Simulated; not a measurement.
**A short bond in TiMo**

```
CELL_PARAMETERS angstrom
1.59357 -2.36042 0.00000
1.59357 2.36042 0.00000
0.00000 0.00000 4.25072
ATOMIC_POSITIONS crystal
Ti 0.50000 0.50000 0.50000
Mo 0.00000 0.00000 0.00000
```

The cell is Materials Project entry mp-1216655, used as a structure alone.

Its shortest bond, of 2.656 Å between atom 1 (Ti) and the nearest image of atom 2 (Mo), is scaled by moving both atoms along it, with the cell held. The force apart is half the difference of the two atoms' forces along the bond; it holds the pull and push of their other neighbours too.

Level of theory: DFT with PBE, scalar-relativistic, in the program; a Γ-centred 11×11×7 k mesh, Fermi–Dirac smearing of 0.05 eV, no spin polarisation. LAPW: all electrons, basis error target 1 meV/atom; PAW: frozen-core files, cutoff 420 eV; crystal datasets: all electrons, by PAW datasets that the program makes for each cell; PAW (partial waves polarizable): frozen-core files, cutoff 420 eV.

Energies are extrapolated to zero smearing and count from the unscaled cell; pressure is positive in compression; gaps take the mesh and a band path. No temperature or zero-point motion is included.

```csv
bond (Å),force apart (eV/Å),P LAPW (GPa),ΔE LAPW (eV/atom),P PAW − LAPW (GPa),ΔE PAW − LAPW (meV/atom),force PAW − LAPW (eV/Å)
2.656,0.00,-0.22,0.000,0.01,0.0,0.000
2.178,3.58,11.33,0.393,0.01,-0.5,-0.002
2.019,5.28,20.6,0.745,-0.04,-1.2,-0.017
1.860,?,?,1.262,-0.20,-4.1,-0.070
```

Problem. Give the missing entry: row "1.860", column "P LAPW (GPa)".

Solution. 35.2.

Problem. Give the missing entry: row "1.860", column "force apart (eV/Å)".

Solution. 8.25.

Problem. At the last bond length, how far do crystal datasets and PAW (partial waves polarizable) lie from LAPW in pressure and in the largest force component?

Solution. crystal datasets: 0.00 GPa, 0.001 eV/Å; PAW (partial waves polarizable): -0.22 GPa, 0.060 eV/Å, on a LAPW pressure of 35.2 GPa.

Problem. How do the Löwdin populations by LAPW change from the unscaled cell to the last row, on the two atoms of the bond?

Solution. Ti1 4s 0.74 → 0.67, Ti1 3p 5.99 → 5.96, Ti1 3d 2.95 → 3.21, Mo2 5s 0.83 → 0.75, Mo2 4p 5.98 → 5.95, Mo2 4d 5.47 → 5.51 electrons an atom. These are projections on the shells that the free atoms fill; 0.14 e a cell lies outside them at the start and 0.13 e at the end.

Timing: 10 timed runs behind this (inputs of 2 atoms) took 5.7 s to 3.2 min of wall time each (median 21 s), on one thread of Arm Neoverse V2. Launch command: `dft run input.yaml --threads 1 --pin off --max-ram 2048MiB --backend cpu --events-out ev --progress --plain --runs-dir out`. The hosts were shared with other jobs. The program was a development build.
